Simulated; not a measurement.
# SiO₂: random displacements

Theory: DFT r2SCAN, scalar-relativistic, plane waves, PAW. Settings: plane waves to 500 eV, k-mesh 6×6×4 (Γ-centred), Gaussian smearing 0.05 eV. No spin polarisation. Energies are free energies at this smearing, counted from the undisturbed cell; pressure is positive in compression.

Reference structure (relaxed at this level):

```xyz
9
Lattice="4.9250 0.0000 0.0000 -2.4625 4.2651 0.0000 0.0000 0.0000 5.4175" Properties=species:S:1:pos:R:3 pbc="T T T"
Si    2.3115    0.0000    1.8058
Si   -1.1558    2.0018    3.6116
Si    1.3067    2.2633    0.0000
O     1.3750    1.1448    1.1644
O     3.2461    0.6184    2.9702
O     2.7664    2.5020    4.7760
O     0.3039    1.7632    4.2531
O    -1.0875    3.1204    2.4473
O     0.7836    3.6467    0.6414
```

After a displacement of all atoms with no net shift, the run gives ΔE = 36.9 meV/atom; stress (xx, yy, zz, yz, xz, xy; compression positive) (-0.66, -0.72, 1.79, -1.26, -0.93, -2.64) GPa; gap on the mesh 6.43 eV.

```
atom Fx (eV/Å) Fy Fz
 Si1      0.868  -2.819   0.789
 Si2      2.446  -2.155  -1.672
 Si3     -0.939   1.164  -1.201
  O4     -0.542   0.640  -0.695
  O5      0.778   1.616   0.442
  O6     -1.661   0.587   2.434
  O7     -0.738  -0.168   0.108
  O8      0.290   0.571  -0.953
  O9     -0.501   0.564   0.748
```

Q: Which displacements (Å, in the unstrained cell) and strain were applied?

A:
| atom | ux | uy | uz |
| --- | --- | --- | --- |
| Si1 | 0.00 | 0.04 | -0.01 |
| Si2 | -0.03 | 0.03 | 0.00 |
| Si3 | 0.03 | -0.04 | 0.02 |
| O4 | 0.01 | 0.02 | 0.05 |
| O5 | -0.01 | -0.05 | 0.02 |
| O6 | 0.00 | -0.03 | -0.05 |
| O7 | 0.03 | 0.02 | -0.02 |
| O8 | -0.02 | 0.02 | 0.02 |
| O9 | 0.00 | -0.02 | -0.03 |
The cell is not strained.

Cost: 1 run of about 0.36 core-minutes, on Intel Xeon 6975P-C (Granite Rapids) (shared hosts).